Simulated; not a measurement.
## Settings and field gradients in Ta₂Be₁₇

Cell: a computed structure from the Materials Project (it need not be an observed phase), atoms as given.

```cif
data_Ta2Be17
_symmetry_space_group_name_H-M 'R-3m:H'
_symmetry_Int_Tables_number 166
_cell_length_a 7.3549
_cell_length_b 7.3549
_cell_length_c 10.7015
_cell_angle_alpha 90.000
_cell_angle_beta 90.000
_cell_angle_gamma 120.000
loop_
_atom_site_label
_atom_site_type_symbol
_atom_site_symmetry_multiplicity
_atom_site_Wyckoff_symbol
_atom_site_fract_x
_atom_site_fract_y
_atom_site_fract_z
Ta Ta 6 c 0.0000 0.0000 0.8404
Be3 Be 6 c 0.0000 0.0000 0.5991
Be5 Be 9 e 0.1667 0.3333 0.3333
Be8 Be 18 g 0.0000 0.7043 0.5000
Be14 Be 18 h 0.6610 0.8305 0.6779
```

One atom of each set is listed; the run and its k-mesh use a cell of 19 atoms with edges of 5.55, 5.55, 5.55 Å.

Reference run. Level of theory: DFT, PBE, plane waves and PAW, scalar-relativistic, 420 eV cutoff, Γ-centred 6×6×6 k-points, Fermi–Dirac smearing 0.05 eV.

It gives V_zz (10²¹ V/m²) Ta 2.77 (η 0.00), Be8 0.27 (η 0.94), among others. Each of these runs changes the input as listed (caps on SCF iterations aside):

A. basis.ecutrho_ratio: not typed → 8; scf.eigensolver.kind: not typed → davidson; scf.occupations.method: fermi_dirac → gaussian; scf.occupations.width: 0.05 → 0.001
B. hamiltonian.pseudopotentials: {kind: paw} → {kind: paw, source: jth}

Task: How does each run end, and how far do the gradients move?

Result: 

```
run  Ta V_zz (η)  Be8 V_zz (η)  largest change of a gradient tensor, all atoms                                                       note
  A  2.43 (0.00)   0.27 (0.93)                                            0.34                                                  converged
  B  2.23 (0.00)   0.31 (0.86)                                            0.54  converged; another set of PAW files; cutoff taken 1290 eV
```

Run B moves them most, on Ta (V_zz from 2.77 to 2.23).

Run A changes basis.ecutrho_ratio, scf.occupations together, so the table can't tell their shares apart.

On the reference run: The run finds no gap above 0.1 eV (a metal, or nearly one), so the gradients can move by 10 % or more with the k-mesh. Without spin–orbit coupling the gradients at and beside Ta can be off by some per cent, at some sites by more. With these PAW files V_zz is typically within 2 to 3 % of all-electron values, but misses above 10 % occur on Ta.

Time and hardware: of two of the runs behind this (inputs of 19 atoms), the shorter needed 23 s of wall time and the longer 24 s, on one thread of Arm Neoverse V2. Launch command: `dft run input.yaml --threads 1 --pin off --max-ram 2560MiB --backend cpu --events-out ev --progress --plain --runs-dir out`. The hosts were shared, so the times are rough. The program was a development build.
